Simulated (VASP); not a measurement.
CrSBr:

```xyz
6
Lattice="3.5405 0.0000 0.0000 0.0000 4.7555 0.0000 0.0000 0.0000 8.3940" Properties=species:S:1:pos:R:3 pbc="T T T"
Br    1.7702    2.3777    2.8040
Br    0.0000    0.0000    5.5901
Cr    0.0000    2.3777    1.0178
Cr    1.7702    0.0000    7.3762
S     0.0000    0.0000    0.5918
S     1.7702    2.3777    7.8023
```

The cell is a database's computed one.

Base run:

| Property | Result |
| --- | --- |
| Program | VASP 6.6.1 |
| Functional | PBE |
| Potentials or basis | VASP PAW PBE potentials, release 64 (Br, Cr_pv, S) |
| Cutoff | 520 eV |
| k mesh | 6 × 5 × 3 |
| Occupations | fermi-dirac, width 0.05 eV |
| Spin | collinear spin, ferromagnetic start |
| Starting moments | [0.0, 0.0, 3.0, 3.0, 0.0, 0.0] μB |
| Hubbard terms | Cr d U = 2 eV |

Its results: band gap on the k mesh 0.84 eV, indirect (least direct gap 0.87 eV); pressure 1.9 GPa; net moment 6.00 μB per cell; site moments Br -0.03; Cr +3.05; S -0.16 μB; largest force 0.153 eV/Å.

**Question.** The run is repeated on the same cell with these changes: hubbard terms from Cr d U = 2 eV to Cr d U = 8 eV. What comes out?

**Answer.** Band gap on the k mesh 1.18 eV, indirect (least direct gap 1.25 eV); pressure 6.9 GPa; net moment 6.00 μB per cell; site moments Br -0.11; Cr +3.36; S -0.25 μB; largest force 0.734 eV/Å.

Caveats: an odd mesh through Γ misses points on the zone boundary, where band edges often lie; only a ferromagnetic start was run, and an antiferromagnetic order may lie lower in energy.

Timing: of two timed runs behind this (PBE+U single point; inputs of 6 atoms), the shorter needed 7.2 min of wall time and the longer 9.8 min, on one MPI rank of AMD EPYC 7571. Launch command: `mpirun -np 1 vasp_std > vasp.out`. The hosts were shared, so the times are rough.
